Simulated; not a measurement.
Which YAML input does this script hand to the engine? (unnamed code through its Python package)

Script `run_deck.py`:
```python
'''Single point of NbRu through the engine session.'''

import json
import warnings

import dft as az
import numpy as np

warnings.simplefilter('ignore', az.DeckWarning)

inputs = {
    'crystal': {
        'lattice': [
            [2.328933, -1.637125, 0.0],
            [2.328933, 1.637125, 0.0],
            [-0.014487, 0.0, 4.237087],
        ],
        'atoms': [
            {'symbol': 'Nb', 'position': [0.0, 0.0, 0.0]},
            {'symbol': 'Ru', 'position': [0.5, 0.5, 0.5]},
        ],
    },
    'kpoints': {'mp_grid': {'grid': [9, 9, 6]}},
    'hamiltonian': {'xc': 'lda'},
    'scf': {'occupations': {'method': 'cold', 'width': 0.05}},
    'basis': {'ecutwfc': '18 Ha'},
    'output': {'forces': True, 'stress': True, 'eigenvalues': True},
}

res = az.Session.from_dict(inputs).plan(threads=1).execute()
summary = res.report

print('%-22s %14.5f eV' % ('F = E - TS', summary['free_energy_ev']))
print('%-22s %14.5f eV' % ('E', summary['internal_energy_ev']))
print('%-22s %14.5f eV' % ('Harris-Foulkes', summary['harris_foulkes_ev']))
print('%-22s %14.5f eV' % ('Fermi level', summary['fermi_energy_ev']))

# pressure is a third of the trace
sigma = summary['stress_gpa']
voigt = [sigma[0][0], sigma[1][1], sigma[2][2], sigma[1][2], sigma[0][2], sigma[0][1]]
print('stress xx yy zz yz xz xy (GPa, compression positive):', ' '.join(f'{s:.3f}' for s in voigt))
print('P =', round(10 * float(np.mean(voigt[:3])), 2), 'kbar')

keep = ['free_energy_ev', 'energy_sigma0_ev', 'fermi_energy_ev', 'n_iterations', 'converged', 'magnetization_mub', 'n_kpoints']
with open('nbru.json', 'w') as handle:
    json.dump({key: summary[key] for key in keep}, handle, indent=1)
```

```console
$ python run_deck.py
F = E - TS               -10200.90422 eV
E                        -10200.90355 eV
Harris-Foulkes           -10200.90422 eV
Fermi level                  19.66106 eV
stress xx yy zz yz xz xy (GPa, compression positive): -14.892 -14.693 -14.935 0.000 0.219 0.000
P = -148.4 kbar
```

`input.yaml`:
```yaml
crystal:
  lattice:
    - [2.328933, -1.637125, 0.0]
    - [2.328933, 1.637125, 0.0]
    - [-0.014487, 0.0, 4.237087]
  atoms:
    - { symbol: Nb, position: [0.0, 0.0, 0.0] }
    - { symbol: Ru, position: [0.5, 0.5, 0.5] }
kpoints:
  mp_grid: { grid: [9, 9, 6] }
hamiltonian:
  xc: lda
scf:
  occupations: { method: cold, width: 0.05 }
basis:
  ecutwfc: "18 Ha"
output:
  forces: true
  stress: true
  eigenvalues: true
```

Launched from the shell:
```console
$ dft run input.yaml --threads 1 --pin off --max-ram 3072MiB --backend cpu --events-out ev --progress --plain --runs-dir out
Engine: dft, aarch64-unknown-linux-gnu
Pseudopotentials: kind: paw
Pseudopotential: Nb, paw, valence charge 13, recommended cutoff 420 eV (normal), Nb.paw
Pseudopotential: Ru, paw, valence charge 16, recommended cutoff 420 eV (normal), Ru.paw
Functional definition: SPW92
  exchange = slater_x
  correlation = pw_c
Crystal: 2 atoms, lattice volume = 32.310 Å³
Basis set: ecut = 489.804952427784 eV, 795 PW (Γ)
Bands: 19, of which v1, the nominal top of the filled ones, is band 15 counted from 1 (14 counted from 0)
Symmetry: 4 space group operations
Space group: C2/m (ITA 12), of the structure as read, at distance tolerance 3.2e-5 Å
k-points: 140 of 486
Non-local potential: Nb, projectors of the file, l = 0: 3, l = 1: 2, l = 2: 2, l = 3: 1
Non-local potential: Ru, projectors of the file, l = 0: 3, l = 1: 2, l = 2: 2, l = 3: 1
PAW form: soft (Blöchl's): semilocal exchange-correlation on the pseudo side does not see the compensation charge
PAW frozen core: Nb, regenerated for the run's functional, and the local potential with it (the file was generated under x = pbe(κ = 0.804, μ = 0.2195149727645171), c = pbe(β = 0.06672455060314922))
PAW frozen core: Ru, regenerated for the run's functional, and the local potential with it (the file was generated under x = pbe(κ = 0.804, μ = 0.2195149727645171), c = pbe(β = 0.06672455060314922))
PAW one-centre angular grid: Nb, 590 points (default); XC on 64 Gauss nodes
PAW one-centre angular grid: Ru, 590 points (default); XC on 64 Gauss nodes
Initial density: superposition of atomic densities (neutral atoms: chi_scale 0, normalization atom), corrected by the library's trained network
Initial wavefunctions: pseudopotential atomic-orbital guess
Functional: x = slater, c = lda
SCF iter   1: F=—  HF=-10200.910940 eV  |F-HF|=—  |Δ(HF+E_count)|=         —  Δρ=1.24e-2  dr2=6.75e-2  ethr=1.77e-3  ⟨swp⟩=5.2  Hψ=11207  notcnv=0
preconditioner: auto → none  [metal: Δε(μ)=0.031 eV  Ē_g=4.956 eV  σ=0.050 eV  W_gap=0.38  n_scr=6 (ndim 8)  ℏωp=23.6 eV  f_vac=0.000  D(μ)=3.45/eV (n_scr^D=40)  sad-step TF]
SCF iter   2: F=—  HF=-10200.908101 eV  |F-HF|=—  |Δ(HF+E_count)|=   2.84e-3  S|Δr|=    0.00e0  Δρ=7.98e-3  dr2=3.99e-2  ethr=2.33e-4  ⟨swp⟩=1.3  Hψ=3831  notcnv=0
SCF iter   3: F=—  HF=-10200.904302 eV  |F-HF|=—  |Δ(HF+E_count)|=   3.80e-3  S|Δr|=    0.00e0  Δρ=1.55e-3  dr2=7.62e-4  ethr=1.38e-4  ⟨swp⟩=1.2  Hψ=2630  notcnv=0
SCF iter   4: F=—  HF=-10200.904235 eV  |F-HF|=—  |Δ(HF+E_count)|=   6.69e-5  S|Δr|=    0.00e0  Δρ=4.90e-4  dr2=3.95e-5  ethr=2.63e-6  ⟨swp⟩=2.2  Hψ=4316  notcnv=0
SCF iter   5: F=—  HF=-10200.904222 eV  |F-HF|=—  |Δ(HF+E_count)|=   1.26e-5  S|Δr|=    0.00e0  Δρ=7.42e-5  dr2=1.17e-6  ethr=1.36e-7  ⟨swp⟩=2.0  Hψ=4392  notcnv=0
SCF iter   6: F=-10200.904222 eV  HF=-10200.904222 eV  |F-HF|=7.24e-8  |Δ(HF+E_count)|=   1.73e-7  S|Δr|=    0.00e0  Δρ=1.86e-5  dr2=9.95e-8  ethr=3.45e-10  ⟨swp⟩=6.4  Hψ=12113  notcnv=0
SCF 1 converged in 6 iterations: F = -10200.904222 eV  dr2 = 9.95e-8
  greatest PAW one-centre occupation: 0.999 electrons in one spin orbital (limit 2), on the Ru atom at site 1 (counted from 0), in its partial waves of l = 0
SCF converged after 6 iterations
Stability not checked: this state was not tested for a lower state beside it, because cold or Methfessel-Paxton smearing, or corrected tetrahedra, fill the levels in a way that the test cannot read (fill_not_monotonic; see scf.lower_state_search)
Free energy (F): -10200.904222 eV
Harris-Foulkes:  -10200.904222 eV  (|F-HF|=7.24e-8)
Internal energy: -10200.903547 eV  (E = F + TS)
E sigma→0 (E₀):  -10200.903997 eV
Entropy (-TS):   -0.000675 eV (-0.338 meV/atom)
Fermi energy:    19.661059 eV
--- Per-component energies (eV) ---
  E_band       = -160.374015
  E_kinetic    = 908.522016
  E_local      = -2124.579448  (includes V_loc(G=0)·N_el)
  E_nonlocal   = 472.715189
  E_hartree    = 684.857464
  E_xc         = -363.329106
  E_vxc        = -450.687884  (∫ρ·V_xc dr)
  E_paw        = -6306.551919  (= ΣΔE_a)
  E_vpaw       = -336.057157  (= ΣTr[D̂ρ^β])
  E_aug_tail   = 0.000054  (compensation charges beyond the density's cutoff)
  E_ewald      = -3473.535177
  E_core_change = 0.997379  (= ΣΔE_core)
  E_smearing   = -0.000675  (= −TS)
  E_closure    = 0.000000  (closes the sum)
  Σ components = -10200.904222   (vs F -10200.904222, Δ=0.00e0)
--- Forces (eV/Å), atoms counted from 1 ---
  atom   1  Nb     0.00000000     0.00000000     0.00000000
  atom   2  Ru     0.00000000     0.00000000     0.00000000
  max |Σ_I F_I| component: 0.00e0 eV/Å
--- Stress (GPa, compression-positive) ---
      -14.891622       0.000000       0.219207
        0.000000     -14.692543       0.000000
        0.219207       0.000000     -14.935460
  P = ⅓ Tr σ = -14.8399 GPa (-148.399 kbar)
--- Band table (eV; the first three rows and the last of 140) ---
  k-point 0: bands = ["-52.8458", "-35.2112", "-22.9745", "-22.7915", "-22.6002", "-11.3824", "-10.8288", "-10.6439", "12.6446", "14.4994", "16.1405", "17.1879", "18.0572", "19.0569", "19.4393", "20.3807", "22.2686", "22.4475", "22.6489"]
  k-point 1: bands = ["-52.8457", "-35.2126", "-22.9675", "-22.7909", "-22.6001", "-11.4026", "-10.8329", "-10.6437", "12.9735", "14.6528", "16.2452", "17.4638", "18.1497", "18.8707", "19.4024", "19.8822", "21.6035", "22.2487", "22.5668"]
  k-point 2: bands = ["-52.8455", "-35.2153", "-22.9533", "-22.7897", "-22.6000", "-11.4430", "-10.8409", "-10.6433", "13.8360", "14.9698", "16.5053", "18.1929", "18.2899", "18.4543", "18.8654", "19.3303", "20.3194", "21.8559", "22.4127"]
  k-point 139: bands = ["-52.7902", "-34.9965", "-22.9839", "-22.9578", "-22.8902", "-11.8056", "-11.3412", "-11.2295", "15.7973", "16.2647", "16.3933", "16.7234", "17.4253", "17.9299", "20.1643", "20.8765", "21.5887", "24.1357", "27.4757"]
```

Reading the output:
- Absolute energies stand on the zero of these potentials, so only differences at equal settings mean something. A total without «per atom» is that of the cell as typed.
- The run is spin-unpolarised.
- The mesh is modest for a metal, so energies can be off by several to tens of meV an atom and pressures by half a GPa or more; differences at equal mesh fare better.
- Only differences from the Fermi energy are physical; the zero of the scale is a convention.
- Within a few hundredths of an angstrom the cell has the higher group Cmmm; the lower one is a small distortion.
- At these settings the cell as given stands under about -15 GPa, so it isn't at this functional's equilibrium volume.
- This cell is a computed structure, which may not be the phase found in nature.
- The whole script took 4 s on 1 thread of Arm Neoverse V2, on a shared host, peak memory 0.43 GiB.
